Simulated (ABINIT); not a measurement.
The system is ZrO2.

```
Zr O
1.0
     0.00000    2.54507    2.54507
     2.54507    0.00000    2.54507
     2.54507    2.54507    0.00000
Zr O
1 2
Direct
  0.00000 0.00000 0.00000
  0.75000 0.75000 0.75000
  0.25000 0.25000 0.25000
```

Measurements of this composition are mostly on another form, of space group No. 14.

Base run:

| Item | Value |
| --- | --- |
| Program | ABINIT 10.8.3 (patched build) |
| Functional | PBE |
| Potentials or basis | JTH PAW PBE v2.0 |
| Cutoff | 626 eV |
| k mesh | 9 × 9 × 9 |
| Occupations | fermi-dirac, width 0.05 eV |
| Spin | no spin polarisation |

Its results: band gap on the k mesh 3.40 eV, indirect (least direct gap 3.89 eV); pressure 3.1 GPa.

Question: The run is repeated on the same cell with these changes: k mesh from 9 × 9 × 9 to 12 × 12 × 12. What comes out?

Answer: Band gap on the k mesh 3.35 eV, indirect (least direct gap 3.80 eV); pressure 3.0 GPa.

A k mesh can miss the band edges.

Wall times with 3 atoms in the input: PBE single point, 36 s; PBE band structure, 60 s. They ran on one thread of Arm Neoverse V2. Launch command: `abinit run.abi > log 2>&1`. The times give a sense of scale, and aren't a controlled comparison. The hosts were shared, so the times are rough.
